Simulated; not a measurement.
Zn (P6_3/mmc) under several functionals

Plane-wave DFT with scalar-relativistic PAW potentials. The same structure was relaxed (cell and atoms, symmetry kept) in separate runs at each level. No spin polarisation.

```csv
level,cutoff (eV),k mesh,V (Å³/atom),a (Å),c (Å),B0 (GPa)
PBEsol,420,18×18×8,14.248,2.593,4.895,72
PBE+D3(BJ),420,18×18×8,14.257,2.616,4.811,–
r2SCAN,500,18×18×8,14.556,2.595,4.991,66
PBE,420,18×18×8,15.338,2.633,5.108,60
```

Problem. Where does LDA (420 eV, k mesh 18×18×8) fall?

Solution. V (Å³/atom) 13.661, a (Å) 2.553, c (Å) 4.840. Its volume is the smallest of the set. The usual order of volumes, LDA < PBEsol < PBE, holds here (13.661, 14.248, 15.338 Å³/atom). As a rule LDA overbinds; PBEsol, built on the gradient expansion of slowly varying densities, lies between LDA and PBE; PBE's stronger gradient term for exchange weakens bonds. Adding D3 to PBE changes the volume by -7.1 %; the term is attractive, so it pulls cells in. In metals the pairwise form ignores screening by the conduction electrons, so it can pull in too far. r2SCAN lies 5.1 % under PBE in volume. B0 goes from 72.5 to 60.3 GPa as the volume grows by 7.7 %; on one curve with B' = 4.0 the volume alone, B ∝ V^(−B'), would give 54.0 GPa, and the rest of the difference is the functional's own stiffness.

Timing: 20 of the runs behind this (inputs of 2 atoms) took 17 to 89 s of wall time each (median 39 s), on one thread of various AMD EPYC, Arm Neoverse and Intel Xeon processors. Of these: PBE fixed-volume relaxation (4 runs), 17 to 23 s each; r2SCAN cell relaxation, 89 s. This isn't a like-for-like benchmark. The hosts were shared, so the times are rough. The program was a development build.
